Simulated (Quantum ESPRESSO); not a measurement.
## TlCl in Quantum ESPRESSO: the effect of functional

TlCl:

```xyz
2
Lattice="3.8340 0.0000 0.0000 0.0000 3.8340 0.0000 0.0000 0.0000 3.8340" Properties=species:S:1:pos:R:3 pbc="T T T"
Tl    0.0000    0.0000    0.0000
Cl    1.9170    1.9170    1.9170
```

Alike in all runs:

* Program: Quantum ESPRESSO 7.5
* Task: dielectric tensor
* Cutoff: 844 eV
* Density cutoff: 3374 eV
* k mesh: 6 × 6 × 6, shifted
* Occupations: fermi-dirac, width 0.05 eV
* Spin: no spin polarisation

```tsv
functional	potentials or basis	pressure (GPa)	dielectric constant (mean)
LDA	PseudoDojo 0.4.1 SR LDA standard	-3.2	5.55
PBE	PseudoDojo 0.4.1 SR PBE standard	1.2	5.27
PBEsol	PseudoDojo 0.4.1 SR PBEsol standard	-1.4	5.47
WC	PseudoDojo 0.4.1 SR PBE standard	-1.5	5.49
BLYP	PseudoDojo 0.4.1 SR PBE standard	?	?
AM05	PseudoDojo 0.4.1 SR PBE standard	-0.3	5.36
```

Problem. What does the run with functional BLYP give?

Solution. Pressure 3.7 GPa; dielectric constant 5.11 mean.

Caveats: the potentials were made for another functional, which shifts forces and pressure (some runs); the cell is more than 3 GPa from zero pressure, which shifts response properties (some runs).

Run times: 6 timed runs behind this (inputs of 2 atoms) took 2.3 to 2.6 min of wall time each (median 2.4 min), on one thread of Intel Xeon at 2.5 GHz (Skylake/Cascade Lake). The hosts were shared with other jobs.
